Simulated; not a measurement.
Input and command of a calculation (plane waves; scalar-relativistic PAW potentials unless the input names others):

```yaml
crystal:
  lattice:
    - [4.3044884341, 0.0, 0.0]
    - [-2.1522442171, 3.7277963342, 0.0]
    - [0.0, 0.0, 26.9078502005]
  atoms:
    - { symbol: As, position: [0.0, 0.0, 0.3158929434] }
    - { symbol: In, position: [0.3333333333, 0.6666666667, 0.3485469836] }
    - { symbol: As, position: [0.3333333333, 0.6666666667, 0.4465091042] }
    - { symbol: In, position: [0.6666666667, 0.3333333333, 0.4798569955] }
    - { symbol: As, position: [0.6666666667, 0.3333333333, 0.5769195415] }
    - { symbol: In, position: [0.0, 0.0, 0.6115632362] }
    - { symbol: Br, position: [0.0, 0.0, 0.7031468547] }
basis:
  ecutwfc: "120 eV"
kpoints:
  mp_grid: { grid: [9, 9, 1] }
hamiltonian:
  xc: pbesol
scf:
  occupations: { method: gaussian, width: 0.1 }
  max_iter: 80
output:
  forces: true
  eigenvalues: true
efield:
  axis: 3
  dipole_correction: true
  ramp_width: 0.04
```

```bash
dft run input.yaml --threads 2 --pin off --max-ram 5120MiB --backend cpu --events-out ev --progress --plain --runs-dir out
```

Abridged log:
```
Basis set: ecut = 120 eV, 1273 PW (Γ), exchange–correlation on 32×32×200 points (8 copies of the dense FFT grid, shifted against one another)
Bands: 55, of which v1, the nominal top of the filled ones, is band 46 counted from 1 (45 counted from 0)
Symmetry: 6 space group operations
k-points: 12 of 81 (time reversal used)
SCF iter   1: F=—  HF=-33306.672281 eV  |F-HF|=—  |Δ(HF+E_count)|=         —  Δρ=3.11e-1  dr2=2.96e2  ethr=1.77e-3  p=-0.093 e·Å  D=-3.89e-2 V/Å  ΔV_dip=1.05 eV  dr2_dipole=7.14e-2  V_vac-E_F(+/−)=5.16/4.12 eV  ⟨swp⟩=6.7  Hψ=2650  notcnv=0
efield: sawtooth ramp at fractional position 0.9895 (placed from the atoms, in the widest stretch of the axis that holds none; the zero of the levels goes with the place), width 0.0400; the density the first Hamiltonian is built on has a dipole p = -0.093 e·Å; the dipole correction subtracts the counter field D = -3.89e-2 V/Å, which shifts the + side's vacuum level by +1.05 eV against the − side's; the planar-averaged density in the ramp window peaks in size at 6.7e-5 e/Å³
SCF iter   2: F=—  HF=-33139.594079 eV  |F-HF|=—  |Δ(HF+E_count)|=    1.67e2  Δρ=1.17e-1  dr2=2.13e2  ethr=1.77e-3  p=-0.272 e·Å  D=-1.14e-1 V/Å  ΔV_dip=3.06 eV  dr2_dipole=8.24e1  V_vac-E_F(+/−)=9.60/6.56 eV  ⟨swp⟩=5.8  Hψ=1981  notcnv=0  defer=48
SCF iter   3: F=—  HF=-33108.956547 eV  |F-HF|=—  |Δ(HF+E_count)|=    3.06e1  Δρ=3.69e-2  dr2=1.49e1  ethr=1.77e-3  p=-0.035 e·Å  D=-1.48e-2 V/Å  ΔV_dip=0.40 eV  dr2_dipole=1.13e0  V_vac-E_F(+/−)=9.34/8.98 eV  ⟨swp⟩=4.6  Hψ=1783  notcnv=0  defer=30
SCF iter   4: F=—  HF=-33107.098701 eV  |F-HF|=—  |Δ(HF+E_count)|=    1.86e0  Δρ=1.77e-2  dr2=3.63e0  ethr=1.77e-3  p=-0.019 e·Å  D=-7.95e-3 V/Å  ΔV_dip=0.21 eV  dr2_dipole=8.55e-1  V_vac-E_F(+/−)=9.51/9.34 eV  ⟨swp⟩=4.2  Hψ=1446  notcnv=0  defer=44
SCF iter   5: F=—  HF=-33106.424174 eV  |F-HF|=—  |Δ(HF+E_count)|=   6.75e-1  Δρ=3.48e-3  dr2=6.71e-2  ethr=1.77e-3  p=-0.055 e·Å  D=-2.30e-2 V/Å  ΔV_dip=0.62 eV  dr2_dipole=1.26e-3  V_vac-E_F(+/−)=9.91/9.34 eV  ⟨swp⟩=2.4  Hψ=1203  notcnv=0  defer=41
SCF iter   6: F=—  HF=-33106.433214 eV  |F-HF|=—  |Δ(HF+E_count)|=   9.04e-3  Δρ=1.43e-3  dr2=2.32e-2  ethr=7.37e-5  p=-0.048 e·Å  D=-2.00e-2 V/Å  ΔV_dip=0.54 eV  dr2_dipole=3.67e-3  V_vac-E_F(+/−)=9.87/9.38 eV  ⟨swp⟩=2.1  Hψ=1025  notcnv=0  defer=41
SCF iter   7: F=—  HF=-33106.437730 eV  |F-HF|=—  |Δ(HF+E_count)|=   4.52e-3  Δρ=5.00e-4  dr2=4.41e-3  ethr=2.55e-5  p=-0.051 e·Å  D=-2.15e-2 V/Å  ΔV_dip=0.58 eV  dr2_dipole=1.28e-3  V_vac-E_F(+/−)=9.91/9.38 eV  ⟨swp⟩=2.0  Hψ=756  notcnv=0  defer=41
SCF iter   8: F=—  HF=-33106.438288 eV  |F-HF|=—  |Δ(HF+E_count)|=   5.58e-4  Δρ=1.88e-4  dr2=3.72e-4  ethr=4.84e-6  p=-0.051 e·Å  D=-2.16e-2 V/Å  ΔV_dip=0.58 eV  dr2_dipole=6.08e-6  V_vac-E_F(+/−)=9.90/9.37 eV  ⟨swp⟩=2.0  Hψ=734  notcnv=0  defer=41
SCF iter   9: F=—  HF=-33106.438280 eV  |F-HF|=—  |Δ(HF+E_count)|=   7.45e-6  Δρ=5.46e-5  dr2=9.50e-5  ethr=4.09e-7  p=-0.052 e·Å  D=-2.20e-2 V/Å  ΔV_dip=0.59 eV  dr2_dipole=5.55e-5  V_vac-E_F(+/−)=9.90/9.36 eV  ⟨swp⟩=2.0  Hψ=959  notcnv=0  defer=41
SCF iter  10: F=—  HF=-33106.430822 eV  |F-HF|=—  |Δ(HF+E_count)|=   7.46e-3  Δρ=5.70e-5  dr2=5.77e-5  ethr=1.04e-7  p=-0.053 e·Å  D=-2.22e-2 V/Å  ΔV_dip=0.60 eV  dr2_dipole=1.64e-5  V_vac-E_F(+/−)=9.90/9.35 eV  ⟨swp⟩=2.0  Hψ=1030  notcnv=0  defer=41
SCF iter  11: F=—  HF=-33106.430818 eV  |F-HF|=—  |Δ(HF+E_count)|=   4.16e-6  Δρ=1.76e-5  dr2=7.33e-6  ethr=6.34e-8  p=-0.053 e·Å  D=-2.23e-2 V/Å  ΔV_dip=0.60 eV  dr2_dipole=6.74e-8  V_vac-E_F(+/−)=9.90/9.34 eV  ⟨swp⟩=1.3  Hψ=623  notcnv=0  defer=41
SCF iter  12: F=—  HF=-33106.430818 eV  |F-HF|=—  |Δ(HF+E_count)|=   2.58e-7  Δρ=7.97e-6  dr2=1.66e-6  ethr=8.06e-9  p=-0.053 e·Å  D=-2.24e-2 V/Å  ΔV_dip=0.60 eV  dr2_dipole=2.04e-7  V_vac-E_F(+/−)=9.89/9.34 eV  ⟨swp⟩=2.0  Hψ=682  notcnv=0  defer=41
SCF iter  13: F=—  HF=-33106.430818 eV  |F-HF|=—  |Δ(HF+E_count)|=   8.12e-8  Δρ=4.04e-6  dr2=5.00e-7  ethr=1.82e-9  p=-0.053 e·Å  D=-2.24e-2 V/Å  ΔV_dip=0.60 eV  dr2_dipole=1.29e-7  V_vac-E_F(+/−)=9.89/9.34 eV  ⟨swp⟩=1.8  Hψ=648  notcnv=0  defer=41
SCF iter  14: F=-33106.430818 eV  HF=-33106.430818 eV  |F-HF|=5.24e-8  |Δ(HF+E_count)|=   2.35e-8  Δρ=1.49e-6  dr2=5.56e-8  ethr=1.10e-10  p=-0.053 e·Å  D=-2.24e-2 V/Å  ΔV_dip=0.60 eV  dr2_dipole=3.64e-9  V_vac-E_F(+/−)=9.89/9.34 eV  ⟨swp⟩=12.6  Hψ=3260  notcnv=0
SCF 1 converged in 14 iterations: F = -33106.430818 eV  dr2 = 5.56e-8
SCF converged after 14 iterations
Free energy (F): -33106.430818 eV
Harris-Foulkes:  -33106.430818 eV  (|F-HF|=5.24e-8)
Internal energy: -33106.400115 eV  (E = F + TS)
E sigma→0 (E₀):  -33106.415467 eV
Entropy (-TS):   -0.030703 eV (-4.386 meV/atom)
Fermi energy:    -2.089582 eV
Dipole field:    D = -0.022431 V/Å  (p = -0.053522 e·Å, saw-weighted, corrected)
Work function:   Φ+ = 9.8953 eV (in doubt: plateau slope 1.5e-1 eV/Å)   Φ− = 9.3412 eV (in doubt: plateau slope 1.1e-1 eV/Å)
Levels:          The Fermi level and band energies are counted from a zero that moves with the ramp; work functions are not
Vacuum region:   at the solve's end the planar-averaged density reaches 5.42e-4 e/Å³ inside the ramp window [0.9524, 0.0667] (bound 1e-5 e/Å³)
--- Forces (eV/Å), atoms counted from 1 ---
  atom   1  As     0.00000000     0.00000000     2.55426015
  atom   2  In     0.00000000     0.00000000     0.43596497
  atom   3  As     0.00000000     0.00000000    -0.62175086
  atom   4  In     0.00000000     0.00000000     1.34543073
  atom   5  As     0.00000000     0.00000000    -1.81497192
  atom   6  In     0.00000000     0.00000000    -1.53872402
  atom   7  Br     0.00000000     0.00000000    -0.34178417
```

What is wrong with this input?

The fault is a cutoff far too low (basis.ecutwfc: 420 → "120 eV", the first being the value of the sound run). Setting it back cures it. The log, from which this was withheld above, says: «Warning: basis.ecutwfc = 120 eV is below the records' recommended 420 eV, and the density's cutoff is lower with it unless basis.ecutrho_ratio is high enough to keep the records' density cutoff: compare with a run at a higher cutoff» «WARN: efield: at this solve's end the planar-averaged density reaches 5.42e-4 e/Å³ inside the ramp window [0.9524, 0.0667] (bound 1e-5 e/Å³); the window's nearer edge stands 6.71 Å from this solve's nearest atom along the axis. Its work functions, free energy, forces, stress, dipole, levels and responses can be off …» The run converged all the same, with an energy at zero smearing 92.3 eV/atom above the reference's, largest force 2.554 eV/Å, no gap on the mesh, so convergence alone doesn't show that an input is right. A reference run on usual settings, whose relaxation ended at this geometry, converged, and the end of its own relaxation has largest force 0.225 eV/Å (on an atom or along a direction that it held fixed), no gap on the mesh.

It took 4.6 s on 2 threads of Arm Neoverse V1, with other jobs on the host, peak memory 0.33 GiB.